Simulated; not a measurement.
HgF2:

```
CELL_PARAMETERS angstrom
0.00000 2.77000 2.77000
2.77000 0.00000 2.77000
2.77000 2.77000 0.00000
ATOMIC_POSITIONS crystal
Hg 0.00000 0.00000 0.00000
F 0.75000 0.75000 0.75000
F 0.25000 0.25000 0.25000
```

Base run:

- Program: an electronic-structure code
- Functional: HSE06
- Potentials or basis: built-in PAW
- Cutoff: 420 eV
- Density cutoff: 1680 eV
- k mesh: 6 × 6 × 6
- Occupations: fixed
- Spin: no spin polarisation

Its results: band gap on the k mesh 2.90 eV, direct.

The run is repeated on the same cell with these changes: functional from HSE06 to PBE0; level from hse06 to pbe0. What comes out?

Band gap on the k mesh 3.64 eV, direct.

Caveats: spin-orbit coupling is left out, which moves the levels of the heavy elements.

Not every run made on this cell is shown here.

Cost: of two timed runs behind this (inputs of 3 atoms), the shorter took 31 s of wall time and the longer 34 s, on one NVIDIA H100 GPU, with 2 threads of AMD EPYC 7R13 (Zen 3). The hosts were shared with other jobs. The program was a development build.
